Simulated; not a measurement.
# SnTe: the effect of functional

Crystal: SnTe.

```
Te Sn
1.0
     0.00000    3.68197    3.68197
     3.68197    0.00000    3.68197
     3.68197    3.68197    0.00000
Te Sn
1 1
Direct
  0.25000 0.25000 0.25000
  0.00000 0.00000 0.00000
```

Measurements of this composition are mostly on another form, of space group No. 225.

The cell isn't the ideal one: volume scaled by 1.06.

Alike in all runs:

* Program: an electronic-structure code
* Task: single point
* Potentials or basis: all-electron LAPW, scalar-relativistic
* Basis error allowed: 0.001 eV/atom
* k mesh: 7 × 7 × 7
* Occupations: fermi-dirac, width 0.05 eV
* Spin: no spin polarisation

```csv
functional,cutoff,gap on the mesh (eV),pressure (GPa)
LDA,180 eV (chosen from the basis error),0.38,-3.2
PBEsol,179 eV (chosen from the basis error),0.41,-2.5
r2SCAN,179 eV (chosen from the basis error),?,?
```

Question: What does the run with functional r2SCAN give?

Answer: gap on the mesh 0.54 eV; pressure -1.8 GPa.

Caveats: spin-orbit coupling is left out, which moves the levels of the heavy elements; an odd mesh through Γ misses points on the zone boundary, where band edges often lie.

Wall time of the runs with 2 atoms in the input: PBEsol single point, 10 s; LDA single point, 13 s; r2SCAN single point, 15 s. They ran on one thread of Intel Xeon Platinum 8375C (Ice Lake). Each time covers all that its run computed. The hosts were shared with other jobs. The program was a development build.
